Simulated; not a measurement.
# Rb2Te: the cell at several levels of theory

An exercise on one series of results from a longer session: the logs are not shown, and one member is left open.

The runs shown are made with an electronic-structure code. PAW datasets, plane waves, zero pressure. (Simulation; spin polarisation is off.)

## The system as given

Space group Fm-3m (No. 225), cubic; conventional cell a = 8.562 Å, 52.31 Å³ an atom. Rb has 4 Te at 3.71 Å; Te has 8 Rb at 3.71 Å.

As a file:

```cif
data_structure
_symmetry_space_group_name_H-M 'P 1'
_symmetry_Int_Tables_number 1
_cell_length_a 6.0544
_cell_length_b 6.0544
_cell_length_c 6.0544
_cell_angle_alpha 60.000
_cell_angle_beta 60.000
_cell_angle_gamma 60.000
_cell_volume 156.93
loop_
_atom_site_label
_atom_site_type_symbol
_atom_site_fract_x
_atom_site_fract_y
_atom_site_fract_z
_atom_site_occupancy
Rb1 Rb 0.25000 0.25000 0.25000 1
Rb2 Rb 0.75000 0.75000 0.75000 1
Te1 Te 0.00000 0.00000 0.00000 1
```

Set-up of the first run:

input.yaml reads:

```yaml
crystal:
  lattice:
    - [0.0, 4.281104429, 4.281104429]
    - [4.281104429, 0.0, 4.281104429]
    - [4.281104429, 4.281104429, 0.0]
  atoms:
    - { symbol: Rb, position: [0.25, 0.25, 0.25] }
    - { symbol: Rb, position: [0.75, 0.75, 0.75] }
    - { symbol: Te, position: [0.0, 0.0, 0.0] }
kpoints:
  mp_grid: { grid: [6, 6, 6] }
hamiltonian:
  xc: pbe
scf:
  occupations: { method: fermi_dirac, width: 0.02 }
relax:
  f_tol: 0.005
  cell: {}
```

Started as:

```console
$ dft run input.yaml --threads 2 --pin off --max-ram 2211MiB --backend cpu --events-out ev --progress --plain --runs-dir out
```

Among the steps run: Relaxing with PBE; r2SCAN: cell and atoms; PBEsol: cell and atoms; Relaxation with LDA.

One of the session's tables, all rows but one given; the rest of the session is left out.

| level | a (Å) | volume (Å³/atom) |
| --- | --- | --- |
| PBE | 8.602 | 53.035 |
| r2SCAN | 8.552 | 52.127 |
| PBEsol | 8.433 | 49.983 |
| LDA | ? | ? |

Q: Estimate the row for LDA from the others.

**Answer.** a (Å): 8.272; volume (Å³/atom): 47.169. In the column «a (Å)» it is the lowest.

From the start to the first minimum the volume moved by +1.4 %. The volume runs from LDA (least) to PBE (most), a spread of 12.4 %, or 4.0 % in length if all axes shared it alike.

Wall time of the runs with 3 atoms in the input: PBE relaxation, 4.8 s; LDA relaxation, 4.9 s; PBEsol relaxation, 5.6 s; r2SCAN relaxation, 12 s. They ran on 2 threads of Arm Neoverse V2. The times give a sense of scale, and aren't a controlled comparison. The hosts were shared, so the times are rough. The program was a development build.
